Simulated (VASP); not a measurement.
The system is SnS.

```
Sn S
1.0
     2.07400   -5.74000    0.00000
     2.07400    5.74000    0.00000
     0.00000    0.00000    4.17700
Sn S
2 2
Direct
  0.88000 0.12000 0.25000
  0.12000 0.88000 0.75000
  0.65100 0.34900 0.25000
  0.34900 0.65100 0.75000
```

Measurements of this composition are mostly on another form, of space group No. 62.

```yaml
Program: VASP 6.6.1
Task: relaxation of cell and atoms
Functional: PBEsol
Potentials_or_basis: VASP PAW PBE potentials, release 64 (Sn_d, S)
Cutoff: 300 eV
k_mesh: 10 × 10 × 8
Occupations: gaussian, width 0.02 eV
Spin: no spin polarisation
```

At the start: pressure -4.7 GPa; volume 24.86 Å³/atom.

Task: Where does the relaxation end?

Result: Over 17 steps the energy falls by 35.6 meV/atom and the volume is 22.84 Å³/atom (-8.1 %); space group Cmcm (No. 63, to 0.05 Å).

The path:
| step | energy change (eV) | largest force (eV/Å) | pressure (GPa) | volume (Å³) |
| --- | --- | --- | --- | --- |
| 1 | 0.0000 | 0.4842 | -4.68 | 99.45 |
| 2 | -0.1135 | 0.3876 | 2.13 | 89.36 |
| 3 | -0.1308 | 0.2433 | 0.06 | 91.86 |
| 4 | -0.1387 | 0.0676 | 0.04 | 91.48 |
| 5 | -0.1387 | 0.0645 | 0.05 | 91.47 |
| 6 | -0.1394 | 0.0559 | -0.02 | 91.54 |
| 7 | -0.1407 | 0.0417 | -0.20 | 91.75 |
| 8 | -0.1402 | 0.0526 | -0.58 | 92.15 |
| 9 | -0.1411 | 0.0456 | -0.36 | 91.90 |
| 10 | -0.1415 | 0.0308 | -0.25 | 91.76 |
| 11 | -0.1419 | 0.0244 | -0.01 | 91.43 |
| 12 | -0.1419 | 0.0252 | 0.01 | 91.41 |
| 13 | -0.1420 | 0.0195 | 0.01 | 91.39 |
| 14 | -0.1422 | 0.0030 | 0.02 | 91.33 |
| 15 | -0.1422 | 0.0031 | 0.03 | 91.31 |
| 16 | -0.1422 | 0.0018 | 0.00 | 91.34 |
| 17 | -0.1422 | 0.0013 | -0.02 | 91.37 |

Final structure:
```xyz
4
Lattice="2.0159 -5.6248 0.0000 2.0159 5.6248 0.0000 0.0000 0.0000 4.0289" Properties=species:S:1:pos:R:3 pbc="T T T"
Sn    2.0159   -4.2441    1.0072
Sn    2.0159    4.2441    3.0217
S     2.0159   -1.6555    1.0072
S     2.0159    1.6555    3.0217
```

Caveat: the cutoff is under 1.25 times the usual one of these potentials, so pressure, stress and relaxed cells hold a basis-set (Pulay) error; the PAW data sets were made with another functional, which shifts forces and pressure a little.

Cost: the PBEsol cell relaxation behind this (4 atoms in its input) took 9.6 min (wall time) on one MPI rank of Intel Xeon 6975P-C (Granite Rapids). The command was `mpirun -np 1 vasp_std > vasp.out`. The host was shared, so the time is rough.
